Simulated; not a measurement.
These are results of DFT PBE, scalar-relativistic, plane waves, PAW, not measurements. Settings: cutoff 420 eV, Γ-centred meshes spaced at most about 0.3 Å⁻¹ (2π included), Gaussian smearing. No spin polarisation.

All energies are static (0 K, no zero-point motion).

Two forms of AlIn2N3 were relaxed alike.

A.

```yaml
crystal:
  lattice:
    - [-1.69572, 5.12842, 2.41904]
    - [1.69572, -5.12842, 2.41904]
    - [1.69572, 5.12842, -2.41904]
  atoms:
    - { symbol: Al, position: [0.87704, 0.87704, 0.00000] }
    - { symbol: In, position: [0.53989, 0.87679, 0.66310] }
    - { symbol: In, position: [0.21369, 0.87679, 0.33690] }
    - { symbol: N, position: [0.67151, 0.17151, 0.50000] }
    - { symbol: N, position: [0.25219, 0.09984, 0.15235] }
    - { symbol: N, position: [0.94749, 0.09984, 0.84765] }
```

B.

```yaml
crystal:
  lattice:
    - [3.41101, 0.00000, 0.00000]
    - [-1.70551, 2.95402, 0.00000]
    - [0.00000, 0.00000, 8.45017]
  atoms:
    - { symbol: Al, position: [0.00000, 0.00000, 0.32989] }
    - { symbol: In, position: [0.33333, 0.66667, 0.00975] }
    - { symbol: In, position: [0.66667, 0.33333, 0.65475] }
    - { symbol: N, position: [0.33333, 0.66667, 0.75402] }
    - { symbol: N, position: [0.66667, 0.33333, 0.39355] }
    - { symbol: N, position: [0.00000, 0.00000, 0.10805] }
```

Question: Which is lower in energy, and by how much?

Answer: A is lower, by 68 meV/atom. A has Al and In ordered on zinc blende sites, space group Imm2 (No. 44), 14.0 Å³/atom and a gap of 0.48 eV on its mesh; B has Al and In ordered on zinc blende sites, space group P3m1 (No. 156), 14.2 Å³/atom and a gap of 0.27 eV. In A, Al has 4 N at 1.90–1.97 Å; around In lie 4 N at 2.16–2.20 Å; around N on a site of symmetry mm2 lie 2 Al at 1.97 Å and 2 In at 2.20 Å; 1 more site not described. In B, around Al lie 1 N at 1.87 Å and 3 N at 2.04 Å; around In on its first site lie 4 N at 2.14–2.16 Å; N on its first site is surrounded by 4 In at 2.14–2.16 Å; 3 more sites not described. Origin: A, invented, then shaken at random and relaxed again; B, invented. The lowest form computed isn't among them: it has Al and In ordered on wurtzite sites, space group Cmc2_1 (No. 36), 14.0 Å³/atom, is reached from a Materials Project cell and lies 35 meV/atom below the best shown.

Kohn–Sham gaps at this level usually fall short of measured ones. Cells relaxed within their symmetry can be saddle points. Some candidate types were left out of the draw beforehand, so a known form may be missing.
